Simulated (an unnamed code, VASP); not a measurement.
**ZrH in VASP and in the unnamed code**

The input INCAR:

```
ALGO = Normal ; EDIFF = 1E-7
ENCUT = 520 ; GGA = PE
ISIF = 2 ; ISMEAR = -1
LASPH = T ; LCHARG = F
LREAL = F ; LWAVE = F
NBANDS = 21 ; NELM = 100
PREC = Accurate ; SIGMA = 0.05
```

Contents of KPOINTS:

```
k-points
0
Gamma
  8 8 6
```

POSCAR

```
ZrH
1.0
    3.2642677661      0.0000000000      0.0000000000
    0.0000000000      3.2642677661      0.0000000000
    0.0000000000      0.0000000000      4.9807691669
Zr H
2 2
Direct
    0.5000000000      0.0000000000      0.5000000000
    0.0000000000      0.5000000000      0.0000000000
    0.0000000000      0.0000000000      0.2500000000
    0.0000000000      0.0000000000      0.7500000000
```

input.yaml

```yaml
crystal:
  lattice:
    - [3.2642677661, 0.0, 0.0]
    - [0.0, 3.2642677661, 0.0]
    - [0.0, 0.0, 4.9807691669]
  atoms:
    - { symbol: Zr, position: [0.5, 0.0, 0.5] }
    - { symbol: Zr, position: [0.0, 0.5, 0.0] }
    - { symbol: H, position: [0.0, 0.0, 0.25] }
    - { symbol: H, position: [0.0, 0.0, 0.75] }
hamiltonian:
  xc: pbe
  pseudopotentials: { kind: paw }
kpoints:
  mp_grid: { grid: [8, 8, 6] }
scf:
  occupations: { method: fermi_dirac, width: 0.05 }
output:
  forces: true
  stress: true
  eigenvalues: true
```

Change from the starting cell: volume scaled by 1.02.

Alike in both runs: task single point; functional PBE; k mesh 8 × 8 × 6; occupations fermi-dirac, width 0.05 eV; no spin polarisation.

|  | VASP | unnamed code |
| --- | --- | --- |
| version | VASP 6.6.1 | unnamed code |
| potentials or method | VASP PAW PBE potentials, release 64 (Zr_sv, H) | unnamed-code PAW |
| plane-wave cutoff (eV) | 520 | 420 |
| valence electrons in the cell | 26 | 26 |

```tsv
	VASP	unnamed code	unnamed code less VASP
gap on the k mesh at the Fermi level (eV)	none	none	-
pressure (GPa)	-1.3	-1.3	+0.01
largest component of the traceless stress (GPa)	0.84	0.85	+0.004
```

A gap of «none» marks a metal or a gap that the smearing closes.

How long it took:

- unnamed code: 1.1 s of wall time on 2 threads of an Intel Xeon Platinum 8375C (Ice Lake), started by `dft run input.yaml --threads 2 --pin off --max-ram 5120MiB --backend cpu --events-out ev --progress --plain --runs-dir out`.

Each run was timed once on a host shared with other jobs, which can slow it. A time includes anything else that the run computed. The unnamed code was a development build.
